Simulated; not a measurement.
Density of states of MnO₂ (P4_2/mnm, a = 4.395 Å, b = 4.395 Å, c = 2.842 Å, α = 90.00°, β = 90.00°, γ = 90.00°), in states per eV and primitive cell, averaged over bins of 0.5 eV. Computed with an electronic-structure code, DFT PBEsol, scalar-relativistic, plane waves, PAW.

Settings: cutoff 420 eV, Γ-centred mesh 8×8×12 on the computed 6-atom cell, Gaussian smearing of 0.10 eV; collinear spin from starting moments 2.57 2.57 0.12 0.12 0.12 0.12 μB.

The cell is relaxed at this level. The states (both spins) are summed by tetrahedra on a 12×12×18 mesh at the self-consistent density. Energies are bin centres; the table starts no lower than −8 eV and ends at 6 eV, or lower where the solved bands end.

It is a metal at this level.

```tsv
E − E_F (eV)	total	Mn 3d down	O 2p up	Mn 3d up	O 2p down	O 2s up	O 2s down
-7.80	0.81	0.01	0.46	0.27	0.03	0.01	0.00
-7.30	2.49	0.12	1.25	0.64	0.37	0.01	0.01
-6.80	4.79	0.37	1.86	1.03	1.36	0.01	0.02
-6.30	5.03	0.55	1.34	1.16	1.86	0.01	0.01
-5.80	4.02	0.75	0.95	0.51	1.69	0.03	0.01
-5.30	3.60	0.61	1.07	0.54	1.26	0.03	0.02
-4.80	3.98	0.34	1.56	0.74	1.19	0.04	0.03
-4.30	5.39	0.42	1.76	0.97	2.06	0.03	0.04
-3.80	4.74	0.29	1.47	1.12	1.75	0.02	0.02
-3.30	3.75	0.27	1.04	0.88	1.49	0.01	0.01
-2.80	4.34	0.41	0.86	1.39	1.61	0.01	0.01
-2.30	3.51	0.31	0.47	1.30	1.37	0.01	0.01
-1.80	5.23	0.21	1.64	1.72	1.56	0.03	0.01
-1.30	3.71	0.06	1.67	1.19	0.73	0.01	0.00
-0.80	1.84	0.02	0.93	0.62	0.25	0.01	0.00
-0.30	2.67	0.00	1.45	1.18	0.00	0.00	0.00
0.20	1.60	1.08	0.07	0.29	0.08	0.06	0.01
0.70	4.72	3.23	0.27	0.61	0.43	0.10	0.03
1.20	4.49	2.85	0.39	0.62	0.48	0.09	0.01
1.70	3.13	1.37	0.48	0.62	0.53	0.08	0.01
2.20	4.11	1.83	0.72	0.72	0.63	0.05	0.11
2.70	3.34	1.02	0.96	0.83	0.36	0.03	0.11
3.20	2.41	0.94	0.49	0.41	0.45	0.00	0.10
3.70	2.13	1.23	0.00	0.00	0.82	0.00	0.06
4.20	1.68	0.92	0.00	0.00	0.71	0.00	0.02
4.70	0.38	0.21	0.00	0.00	0.17	0.00	0.00
5.20	0.01	0.01	0.00	0.00	0.01	0.00	0.00
5.70	0.00	0.00	0.00	0.00	0.00	0.00	0.00
```

The columns after the total are the main Löwdin projections on the occupied valence shells of the potentials; 3 others are left out. The rest of the total lies in those, in shells that are empty in the free atom, which aren't projected, and between the atoms.

The run saw a state lower than the one given here. Moments started parallel, and an antiferromagnetic order may lie lower.

Only this magnetic start was tried.

Cost: 1 run of about 2 core-minutes, on Arm Neoverse V2 (shared hosts).